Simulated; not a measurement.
**¹¹⁹Sn Mössbauer parameters in ScF3 with Sn replacing Sc**

Cell: a supercell of ScF3 (space group R-3c) built from a COD entry (perhaps calculated rather than measured), with the ions relaxed around the defect (PBE).

Space group R-3:H (No. 148); a = 10.4889, c = 14.1092 Å, γ = 120.00°.

| site | Wyckoff | site symmetry | x | y | z |
| --- | --- | --- | --- | --- | --- |
| Sn | 3b | -3. | 0.0000 | 0.0000 | 0.5000 |
| Sc2 | 9d | -1 | 0.8333 | 0.1667 | 0.1667 |
| Sc5 | 3a | -3. | 0.0000 | 0.0000 | 0.0000 |
| Sc6 | 9e | -1 | 0.1667 | 0.8333 | 0.3333 |
| F9 | 18f | 1 | 0.8387 | 0.9855 | 0.4184 |
| F10 | 18f | 1 | 0.9998 | 0.8098 | 0.7479 |
| F11 | 18f | 1 | 0.8343 | 0.4772 | 0.4168 |
| F12 | 18f | 1 | 0.3292 | 0.9750 | 0.4177 |

One atom of each set is listed; the run and its k-mesh use a cell of 32 atoms with edges of 7.67, 7.67, 7.67 Å.

Method: Kohn–Sham DFT, PBE, plane waves and PAW, scalar-relativistic, 420 eV cutoff, Γ-centred 3×3×3 k-points, Fermi–Dirac smearing 0.01 eV, cell charge +1.

Isomer shifts (against SnO₂) follow from the electron density at the nucleus, δ = α(ρ − ρ₀), with α = 0.099 mm s⁻¹ a₀³ and ρ₀ = 183191.44 a₀⁻³ from a line fitted to 8 measured compounds at this level of theory (rms miss 0.12 mm/s). ΔE_Q = ½eQV_zz(1 + η²/3)^½ with Q = -0.132 b for the 23.9 keV state.

Question: Give the isomer shift and quadrupole splitting of each Sn site.

Answer: 

| site | atoms | first shell | ρ − ρ₀ (a₀⁻³) | δ (mm/s) | ΔE_Q (mm/s) | η |
| --- | --- | --- | --- | --- | --- | --- |
| Sn | 1 | 6 F at 1.99 Å | -4.5 | -0.45 | 0.08 | 0.00 |

The shift of Sn is typical of Sn(IV) in an ionic setting.

The defect repeats with the cell of 32 atoms, so it feels its images: sites between two images don't show the values beside a lone defect, and zeros or small values of η there can come from the images' arrangement. The relaxation keeps the site symmetry -3 of the start, so the impurity can't leave its site; a start off the site could end lower. A uniform background compensates the cell's charge. Without spin–orbit coupling (the program notes it for Sn) the gradients can shift by some per cent, and by up to a factor of two, as the program warns.

The relaxation (4 steps) took 5.8 min of wall time (4.4 min of CPU time) and 1 GiB at its peak, on 1 thread of AMD EPYC (Zen 3) (x86_64; 62 cores open to the job, memory cap 3.0 GiB, no GPU), a shared host with a load of 0.9 a core.
